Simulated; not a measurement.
A run of the program:

The input input.yaml:

```yaml
crystal:
  lattice:
    - [-2.0043614094, 2.0043614094, 5.0470084001]
    - [2.0043614094, -2.0043614094, 5.0470084001]
    - [2.0043614094, 2.0043614094, -5.0470084001]
  atoms:
    - { symbol: As, position: [0.63651616, 0.63651616, 0.0] }
    - { symbol: As, position: [0.36348384, 0.36348384, 0.0] }
    - { symbol: Co, position: [0.25, 0.75, 0.5], spin: 2.0 }
    - { symbol: Co, position: [0.75, 0.25, 0.5], spin: 2.0 }
    - { symbol: Ca, position: [0.0, 0.0, 0.0] }
hamiltonian:
  xc: pbesol
  pseudopotentials: { kind: paw }
magnetization:
  spin_polarized: true
kpoints:
  mp_grid: { grid: [7, 7, 7] }
scf:
  occupations: { method: fermi_dirac, width: 0.05 }
output:
  forces: true
  stress: true
  eigenvalues: true
  write_density: true
  write_potential: true
  elf: true
  volumetric_format: npy
```

Potentials or basis: built-in PAW.

Command:

```bash
$ dft run input.yaml --threads 2 --pin off --max-ram 5632MiB --backend cpu --events-out ev --progress --plain --runs-dir out
```

Hardware: 2 threads of Arm Neoverse V2, with other jobs on the host.

Question: Estimate the wall time of this run.

Answer: Wall time 16 s on 2 threads of Arm Neoverse V2 (shared host), peak memory 0.57 GiB. Counts: scf iterations 14, plane waves 1605, k points 40, bands 47.
